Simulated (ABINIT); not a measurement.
Crystal: SrN2.

```
Sr N
1.0
    -1.90552    1.90552    3.14503
     1.90552   -1.90552    3.14503
     1.90552    1.90552   -3.14503
Sr N
1 2
Direct
  0.00000 0.00000 0.00000
  0.40071 0.40071 0.00000
  0.59929 0.59929 0.00000
```

The cell comes from a database or a generator and needn't be the stable form of this composition.

```yaml
Program: ABINIT 10.8.3 (patched build)
Task: single point
Functional: PBE
Potentials_or_basis: JTH PAW PBE v2.0
Cutoff: 707 eV
k_mesh: 10 × 10 × 10
Occupations: fermi-dirac, width 0.05 eV
Spin: no spin polarisation
```

On this cell: pressure 1.1 GPa; largest force 0.087 eV/Å; band gap on the k mesh none (metal or under the smearing width).

The same run follows on a disturbed copy (atoms moved at random, drawn with an rms of 0.05 Å):

```
CELL_PARAMETERS angstrom
-1.90552 1.90552 3.14503
1.90552 -1.90552 3.14503
1.90552 1.90552 -3.14503
ATOMIC_POSITIONS crystal
Sr 0.99795 0.98624 0.99410
N 0.39912 0.38833 0.99321
N 0.58979 0.58570 0.99182
```

Q: What changes?

A: The energy (extrapolated to zero smearing) moves by +7.3 meV/atom; pressure 3.1 GPa; largest force 1.692 eV/Å; band gap on the k mesh none (metal or under the smearing width).

Forces on the atoms (eV/Å):
```
Sr   0.023 -0.047 -0.020
N    0.011 -0.007 -1.670
N   -0.034  0.053  1.690
```

Stress tensor (GPa, compression positive):
```
 1.50 -0.01  0.05
-0.01  1.50 -0.07
 0.05 -0.07  6.21
```

Caveats: the atomic spheres overlap.

Time and hardware: of two timed runs behind this (PBE single point; inputs of 3 atoms), the shorter needed 90 s of wall time and the longer 8.3 min, on one thread of Arm Neoverse V1. Launch command: `abinit run.abi > log 2>&1`. The hosts were shared, so the times are rough.
